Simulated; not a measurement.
NaGdSe2 (R-3m); spin–orbit coupling, moments along [001].

```yaml
crystal:
  lattice:
    - [2.08535, 1.20398, 6.91235]
    - [-2.08535, 1.20398, 6.91235]
    - [0.00000, -2.40796, 6.91235]
  atoms:
    - { symbol: Na, position: [0.50000, 0.50000, 0.50000] }
    - { symbol: Gd, position: [0.00000, 0.00000, 0.00000] }
    - { symbol: Se, position: [0.74453, 0.74453, 0.74453] }
    - { symbol: Se, position: [0.25547, 0.25547, 0.25547] }
```

The geometry is a structure from the Materials Project, held fixed and not relaxed.

Settings: PBE, 6×6×6 k mesh, Fermi–Dirac smearing of 0.1 eV. PAW means the program on its default frozen-core files. Site moments are integrated in spheres about the atoms. Start moments (μB): Gd2 6.9.

Iteration by iteration:

| iteration | Harris–Foulkes energy less the last (meV) | density residual (eV) | ∫|m| (μB) |
| --- | --- | --- | --- |
| 1 | -13061.821 | 5.0e+02 | 1.2021 |
| 2 | -105363.330 | 6.3e+02 | 0.9186 |
| 3 | -4589.607 | 1.0e+02 | 4.8554 |
| 4 | -125234.193 | 6.7e+02 | 0.7408 |
| 5 | 3735.772 | 2.2e+01 | 4.9182 |
| 6 | 3982.541 | 1.9e+00 | 6.7678 |
| 7 | 4989.682 | 4.4e+00 | 7.0040 |
| 8 | -2354.536 | 6.6e+01 | 5.6818 |
| 9 | 1518.271 | 2.1e+00 | 7.0835 |
| 10 | 1385.284 | 1.4e+00 | 7.0925 |
| 11 | 709.565 | 9.2e-01 | 7.0859 |
| 12 | 411.198 | 2.4e-01 | 7.0453 |
| 13 | -181.053 | 3.2e-01 | 7.0664 |
| 14 | 0.060 | 7.1e-03 | 7.0148 |
| 15 | 0.320 | 8.0e-04 | 7.0007 |
| 16 | -0.003 | 1.9e-04 | 6.9978 |
| 17 | 0.033 | 2.8e-05 | 6.9967 |
| 18 | 0.069 | 9.8e-06 | 6.9967 |
| 19 | 0.063 | 2.6e-06 | 6.9969 |
| 20 | 0.000 | 1.5e-07 | 6.9968 |
| 21 | 0.000 | 3.2e-08 | 6.9968 |
| 22 | 0.000 | 3.8e-09 | 6.9968 |
| 23 | 0.000 | 4.3e-10 | 6.9968 |

Site moments (μB): Na1 (0.00, 0.00, 0.00); Gd2 (0.00, 0.00, 6.86); Se3 (0.00, 0.00, -0.01); Se4 (0.00, 0.00, -0.01). Cell moment 6.95 μB.

Without U a semilocal functional puts the f levels too near the Fermi level, which can change moments and the order of magnetic states; site and cell moments are spin moments. With open f shells a run can end in a state that isn't the lowest. These are results for the start and cell typed. The real compound can order otherwise, in a larger cell, or not at all, since semilocal functionals at zero temperature often overstate magnetism.

Time and hardware: the run behind this (4 atoms in its input) took 98 s on 2 threads of Arm Neoverse V2, with a peak memory of 0.95 GiB. The command was `dft run input.yaml --threads 2 --pin off --max-ram 6144MiB --backend cpu --events-out ev --progress --plain --runs-dir out`. The host was shared, and the program was a development build.
